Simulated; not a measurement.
Strain response of SbPb

All numbers below come from DFT PBE, scalar-relativistic, plane waves, PAW. Settings: 420 eV cutoff, 10×10×8 k-mesh, Gaussian smearing of 0.10 eV, no spin polarisation.

Starting point, cell and atoms relaxed:

```
Sb Pb
1.0
     3.19138    3.19138    0.00000
    -3.19138    3.19138    0.00000
     0.00000    0.00000    6.38275
Sb Pb
2 2
Direct
  0.50000 0.50000 0.00000
  0.00000 0.00000 0.50000
  0.00000 0.00000 0.00000
  0.50000 0.50000 0.50000
```

Deformation: biaxial strain in the a-b plane, with the length and tilt of c and the atoms relaxed, all within the symmetry that the strain leaves. Energies are extrapolated to zero smearing.

Spin–orbit coupling is left out, which can shift energies with elements as heavy as these.

```csv
strain (%),ΔE (meV/atom),a (Å),b (Å),c (Å)
-6.0,96.8,4.242,4.242,6.553
-4.0,40.6,4.333,4.333,6.482
-2.0,9.3,4.423,4.423,6.406
+0.0,0.0,4.513,4.513,6.383
+2.0,9.1,4.604,4.604,6.356
+4.0,32.9,4.694,4.694,6.326
```

(1) What stiffness (1/V) d²E/dε² at zero strain does a cubic fit over all points give?

(2) How does the free axis c answer a small strain?

Results:

(1) A cubic fit gives (1/V) d²E/dε² = 226 GPa at zero strain (twice the biaxial modulus).

(2) Between the innermost points its strain is -0.19 times the applied one.

Wall-clock times with 4 atoms in the input, where recorded: PBE single point, 33 s; PBE cell relaxation (5 runs), 74 s to 1.7 min each. They ran on one thread (processor not recorded). This isn't a like-for-like benchmark. The program was a development build.
